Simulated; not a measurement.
What strain does to SiO2 (P3_221)

SiO2 (P3_221) from a database of computed structures, relaxed with r2SCAN. The symmetry is P3_221 (No. 154, trigonal); conventional cell a = 4.919 Å, c = 5.415 Å, 12.61 Å³ an atom. Si is surrounded by 4 O at 1.61–1.62 Å; O is surrounded by 2 Si at 1.61–1.62 Å.

The axes x, y and z are those of this cell:
```yaml
crystal:
  lattice:
    - [4.91932, 0.00000, 0.00000]
    - [-2.45966, 4.26026, 0.00000]
    - [0.00000, 0.00000, 5.41528]
  atoms:
    - { symbol: Si, position: [0.00000, 0.46884, 0.33333] }
    - { symbol: Si, position: [0.53116, 0.53116, 0.00000] }
    - { symbol: Si, position: [0.46884, 0.00000, 0.66667] }
    - { symbol: O, position: [0.14389, 0.73078, 0.54891] }
    - { symbol: O, position: [0.58689, 0.85611, 0.88224] }
    - { symbol: O, position: [0.26922, 0.41311, 0.21557] }
    - { symbol: O, position: [0.41311, 0.26922, 0.78443] }
    - { symbol: O, position: [0.85611, 0.58689, 0.11776] }
    - { symbol: O, position: [0.73078, 0.14389, 0.45109] }
```

Unstrained: PBE gives an indirect gap of 5.947 eV, from K to Γ; the least direct gap is 6.232 eV at Γ–A (0.10 of the way from Γ). With r2SCAN the valence top lies at K and the conduction bottom at Γ, 6.601 eV higher; the smallest vertical gap, at Γ–A (0.10 of the way from Γ), is 6.886 eV. HSE06 gives an indirect gap of 7.785 eV, from K to Γ; the least direct gap is 8.081 eV at Γ–A (0.10 of the way from Γ). Meshes: PBE 6×6×6, r2SCAN 6×6×6, HSE06 6×6×4. Strains are changes of length per length. After each strain the atoms were relaxed again with r2SCAN within the symmetry that the strain leaves, so tilts or polar shifts that break it weren't tested; points keep the names that they have in the unstrained zone. Calculated for a static, non-magnetic cell.

Changes of the least gap in eV (an overlap counts as a negative gap):

| strain | volume change (%) | space group | PBE | r2SCAN | HSE06 | energy rise, r2SCAN (meV/atom) |
| --- | --- | --- | --- | --- | --- | --- |
| uniaxial -3.0 % along z | -3.0 | P3_221 | +0.064 | +0.078 | +0.078 | 4.1 |
| uniaxial -2.0 % along z | -2.0 | P3_221 | +0.045 | +0.055 | +0.054 | 1.8 |
| uniaxial -1.0 % along z | -1.0 | P3_221 | +0.024 | +0.029 | +0.029 | 0.5 |
| uniaxial +1.0 % along z | +1.0 | P3_221 | -0.027 | -0.032 | -0.031 | 0.4 |
| uniaxial +2.0 % along z | +2.0 | P3_221 | -0.057 | -0.067 | -0.066 | 1.6 |
| uniaxial +3.0 % along z | +3.0 | P3_221 | -0.088 | -0.105 | -0.102 | 3.6 |

Uniaxial -3.0 % along z, other directions held. HSE06: the gap goes from 7.785 to 7.863 eV (+0.078 eV). Stress change with r2SCAN, compression positive: xx +0.54, yy +0.54, zz +3.49 GPa.

Uniaxial -2.0 % along z, other directions held. HSE06: the gap goes from 7.785 to 7.839 eV (+0.054 eV). Stress change with r2SCAN, compression positive: xx +0.29, yy +0.29, zz +2.23 GPa.

Uniaxial -1.0 % along z, other directions held. HSE06: the gap goes from 7.785 to 7.814 eV (+0.029 eV). Stress change with r2SCAN, compression positive: xx +0.15, yy +0.15, zz +1.11 GPa.

Uniaxial +1.0 % along z, other directions held. HSE06: the gap goes from 7.785 to 7.754 eV (-0.031 eV). Stress change with r2SCAN, compression positive: xx -0.11, yy -0.11, zz -1.05 GPa.

Uniaxial +2.0 % along z, other directions held. HSE06: the gap goes from 7.785 to 7.719 eV (-0.066 eV). Stress change with r2SCAN, compression positive: xx -0.20, yy -0.20, zz -2.05 GPa.

Uniaxial +3.0 % along z, other directions held. HSE06: the gap goes from 7.785 to 7.683 eV (-0.102 eV). Stress change with r2SCAN, compression positive: xx -0.25, yy -0.25, zz -3.02 GPa.

The meshes of the hybrids are coarse, so their gaps aren't converged to the digits shown.

Wall times with 9 atoms in the input: PBE single point (7 runs), 4.5 to 5.2 s each on 2 threads; r2SCAN single point (7 runs), 10 to 11 s each on 2 threads; HSE06 single point (7 runs), 42 to 63 s each on one NVIDIA H100 GPU, with 2 threads. They ran on 2 threads of AMD EPYC 7R13 (Zen 3), plus one NVIDIA H100 GPU for 7 of the runs. Each time covers all that its run computed. The hosts were shared, and the program was a development build.
